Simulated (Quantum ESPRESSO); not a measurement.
The system is MgF2.

```
Mg F
1.0
     3.24485    0.00000    0.00000
     0.00000    1.41536    3.49563
     0.00000   -1.41536    3.49563
Mg F
1 2
Cartesian
  1.6224 0.0000 6.9012
  1.6224 0.0000 4.8947
  0.0000 0.0000 3.0605
```

The cell comes from a database or a generator and needn't be the stable form of this composition.

```yaml
Program: Quantum ESPRESSO 7.5
Task: single point
Functional: PBE
Potentials_or_basis: SSSP 1.3 efficiency PBE
Cutoff: 748 eV
Density_cutoff: 5987 eV
k_mesh: 8 × 10 × 10
Occupations: fermi-dirac, width 0.05 eV
Spin: no spin polarisation
```

On this cell: pressure -0.4 GPa; largest force 0.031 eV/Å; band gap on the k mesh 5.58 eV, indirect (least direct gap 6.12 eV).

The same run follows on a disturbed copy (atoms moved at random, drawn with an rms of 0.05 Å):

```xyz
3
Lattice="3.2449 0.0000 0.0000 0.0000 1.4154 3.4956 0.0000 -1.4154 3.4956" Properties=species:S:1:pos:R:3 pbc="T T T"
Mg    1.6709    0.0499    6.8711
F     1.6084    0.0089    4.8796
F    -0.0188   -0.0146    3.0442
```

**Question.** What does the disturbed cell give?

**Answer.** The energy moves by +2.7 meV/atom; pressure 0.0 GPa; largest force 0.228 eV/Å; band gap on the k mesh 5.59 eV, indirect (least direct gap 6.12 eV).

Forces in eV/Å, atoms in the order of the input:
```
Mg  -0.086 -0.168  0.127
F    0.008  0.087 -0.077
F    0.078  0.082 -0.051
```

Stress tensor (GPa, compression positive):
```
 0.12  0.43 -0.06
 0.43  0.08  1.00
-0.06  1.00 -0.26
```

A k mesh can miss the band edges.

Run times: of two timed runs behind this (PBE single point; inputs of 3 atoms), the shorter took 34 s of wall time and the longer 76 s, on one thread of Intel Xeon Platinum 8375C (Ice Lake). Launch command of the longer: `OMP_NUM_THREADS=1 pw.x -in pw.in > pw.out`. The hosts were shared with other jobs.
